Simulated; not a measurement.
HfB2:

```
Hf B
1.0
     3.14000    0.00000    0.00000
    -1.57000    2.71932    0.00000
     0.00000    0.00000    3.48000
Hf B
1 2
Direct
  0.00000 0.00000 0.00000
  0.66667 0.33333 0.50000
  0.33333 0.66667 0.50000
```

Base run:

```yaml
Program: an electronic-structure code
Functional: PBEsol
Potentials_or_basis: all-electron LAPW, scalar-relativistic
Cutoff: 287 eV (chosen from the basis error)
Basis_error_allowed: 0.001 eV/atom
k_mesh: 10 × 10 × 8
Occupations: fermi-dirac, width 0.05 eV
Spin: no spin polarisation
```

Its results: pressure -4.3 GPa.

After a change of settings the same cell gave: pressure -0.6 GPa. Which change was it?
A. functional from PBEsol to r2SCAN; basis error allowed from 0.001 eV/atom to 0.002 eV/atom
B. functional from PBEsol to LDA; basis error allowed from 0.001 eV/atom to 0.002 eV/atom
C. basis error allowed from 0.001 eV/atom to 0.002 eV/atom

A.

Runs at the PBE level aren't shown here.

Run times: 4 timed runs behind this (inputs of 3 atoms) took 7.9 to 12 s of wall time each, on 2 threads of Arm Neoverse V1 or Arm Neoverse V2. The hosts were shared with other jobs. The program was a development build.
